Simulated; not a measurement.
## Ga$_{2}$Se$_{3}$: one atom moved along a line

Computed with an electronic-structure code, DFT PBE, scalar-relativistic, plane waves, PAW. The runs took a 420 eV cutoff, a Γ-centred 6×6×4 mesh and Gaussian smearing (0.05 eV). No spin polarisation. Energies are free energies at this smearing, counted from the undisturbed cell; pressure is positive in compression.

Zero of the scan (relaxed at this level; it needn't be the usual structure):

```
Ga Se
1.0
     3.40296   -5.99107   -0.01139
     3.40296    5.99107   -0.01139
    -2.13834    0.00000    6.42082
Ga Se
4 6
Direct
  0.21767 0.71903 0.99478
  0.71903 0.21767 0.49478
  0.58628 0.41549 0.99885
  0.41549 0.58628 0.49885
  0.61384 0.09841 0.10774
  0.09841 0.61384 0.60774
  0.25966 0.41497 0.11329
  0.41497 0.25966 0.61329
  0.95351 0.78073 0.13774
  0.78073 0.95351 0.63774
```

Atom 1 (Ga) is moved by x along the Cartesian unit vector (0.707, -0.707, 0.000); the cell and all other atoms stay fixed.

```tsv
x (Å)	ΔE (meV/cell)	force along x on the moved atoms (eV/Å)	pressure (GPa)	gap on the mesh (eV)
-0.1000	49.7	1.03	0.2	1.09
-0.0600	17.4	0.59	0.1	1.07
-0.0200	1.8	0.19	0.0	1.05
0.0000	0.0	0.00	0.0	1.04
0.0400	7.5	-0.37	0.0	1.02
0.0800	29.2	-0.71	0.0	0.99
0.1000	45.0	-0.87	0.0	0.98
```

Cost: 7 runs of about 19 core-minutes in all, on Intel Xeon Processor @ 2.70GHz (shared hosts).